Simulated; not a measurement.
Two-dimensional strain map in HCl

Computed with DFT PBE+D3(BJ), scalar-relativistic, plane waves, PAW. The runs took a 420 eV cutoff, a Γ-centred 6×6×6 mesh and Gaussian smearing (0.05 eV). No spin polarisation. Energies are free energies at this smearing, counted from the undisturbed cell; pressure is positive in compression.

The undisturbed cell (relaxed at this level; it needn't be the usual structure):

```
H Cl
1.0
     3.03966   -2.50078    0.00000
     3.03966    2.50078    0.00000
     0.00000    0.00000    5.09356
H Cl
2 2
Direct
  0.94477 0.05523 0.82008
  0.05523 0.94477 0.32008
  0.76446 0.23554 0.00992
  0.23554 0.76446 0.50992
```

The cell is strained by p along both x and y and by q along z, fractional coordinates fixed. Points are written (p, q).

Energy above the undisturbed cell in meV/atom (a dash: not computed):

| p \ q | -0.080 | -0.040 | 0.000 | 0.040 | 0.080 |
| --- | --- | --- | --- | --- | --- |
| -0.080 | 134.0 | 71.1 | 31.8 | 13.3 | 13.0 |
| -0.040 | 71.8 | 29.7 | 7.4 | 2.7 | 13.4 |
| 0.000 | 32.0 | 7.7 | 0.0 | 7.1 | – |

Pressure in GPa:

```
 p \ q  -0.080  -0.040  0.000  0.040  0.080
-0.080    12.3     8.2    4.9    2.1   -0.1
-0.040     7.9     4.7    2.1   -0.1   -1.8
 0.000     4.5     2.1    0.0   -1.7      –
```

Gap on the k-mesh in eV:

| p \ q | -0.080 | -0.040 | 0.000 | 0.040 | 0.080 |
| --- | --- | --- | --- | --- | --- |
| -0.080 | 6.65 | 6.51 | 6.18 | 5.86 | 5.53 |
| -0.040 | 6.61 | 6.32 | 6.03 | 5.75 | 5.46 |
| 0.000 | 6.41 | 6.15 | 5.89 | 5.63 | – |

Run times: 14 of the runs behind this (PBE+D3(BJ) single point; inputs of 4 atoms) needed 3.5 to 5.1 s of wall time each (median 4.5 s), on one thread (processor not recorded). The program was a development build.
